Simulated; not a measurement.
# A point defect in Al₃GaN₄

All numbers below come from DFT PBE, scalar-relativistic, plane waves, PAW. Run with 420 eV cutoff, 2×2×2 k-mesh, shifted by half a step, Gaussian smearing of 0.01 eV, collinear spin.

Host crystal, relaxed:

```
CELL_PARAMETERS angstrom
5.08300 0.00000 -0.00018
0.00000 3.15106 0.00000
-0.00358 0.00000 5.45540
ATOMIC_POSITIONS crystal
Al 0.50017 0.50000 0.16730
Al 0.00065 0.50000 0.83503
Al 0.00094 0.00000 0.33148
Ga 0.49941 0.00000 0.66622
N 0.11010 0.00000 0.66627
N 0.12283 0.50000 0.16717
N 0.62584 0.50000 0.84123
N 0.62366 0.00000 0.32529
```

Supercell of 32 atoms, rows in host cell vectors: -1 0 -1; -1 0 1; 1 2 0. Atoms relax at the host's cell, keeping the symmetry that the supercell leaves at the site. The cell is small, so energies carry finite-size errors of tenths of an eV. The host's Kohn–Sham gap is 3.37 eV. Atoms are taken from and returned to the elements' standard states. Charged cells are corrected for image charges with the computed static dielectric tensor (mean 9.2) and aligned with the host's potential at far atoms (alignment terms reach 0.11 eV; the program doubts the alignment in some charges, where it is up to 0.11 eV). No band-filling term is added, and the Fermi level counts from the host's valence band top.

The defect is a foreign atom on a Ga site at (0.499, 0.000, 0.666) of the host cell.

```json
{"charge": "+1", "E_f at the valence band top (eV)": "2.94", "over the neutral state (eV)": "-0.24", "moment (μB)": "2.00", "largest move (Å)": "0.06", "atoms near the site": "2 N at 1.90 Å, 1 N at 1.93 Å, 1 N at 1.95 Å"}
{"charge": "0", "E_f at the valence band top (eV)": "3.18", "over the neutral state (eV)": "0.00", "moment (μB)": "3.00", "largest move (Å)": "0.02", "atoms near the site": "2 N at 1.95 Å, 1 N at 1.96 Å, 1 N at 1.98 Å"}
{"charge": "-1", "E_f at the valence band top (eV)": "5.03", "over the neutral state (eV)": "1.85", "moment (μB)": "2.00", "largest move (Å)": "0.11", "atoms near the site": "2 N at 2.01 Å, 1 N at 2.02 Å, 1 N at 2.04 Å"}
```

Among the charges computed the stable one is +1 at the valence band top, changing to 0 at 0.24 eV, changing to -1 at 1.85 eV.

Task: Which element is it? Judge by the nearest distance in charge 0 and covalent radii.
A. Zr
B. V
C. Ni
D. Sr
E. Sn

Result: C. The nearest neighbour is N at 1.95 Å, and the summed covalent radii with N are 1.95 Å for Ni, 2.10 Å for Sn, 2.66 Å for Sr, 2.24 Å for V, 2.46 Å for Zr, so Ni fits best. Bonds can miss such sums by a tenth of an ångström or more.

Run times: 8 of the runs behind this took 1.9 to 70 s of wall time each (median 22 s), on 1 to 4 threads of Intel Xeon Platinum 8488C (Sapphire Rapids), where recorded. Of these: PBE single point, 3.3 s on 4 threads; PBE relaxation (3 runs), 54 to 70 s each on 4 threads. Launch command of the longest: `dft run input.yaml --threads 4 --pin off --max-ram 10240MiB --backend cpu --events-out ev --progress --plain --runs-dir out`. Each time covers all that its run computed. Some machines were shared with other jobs. The program was a development build.
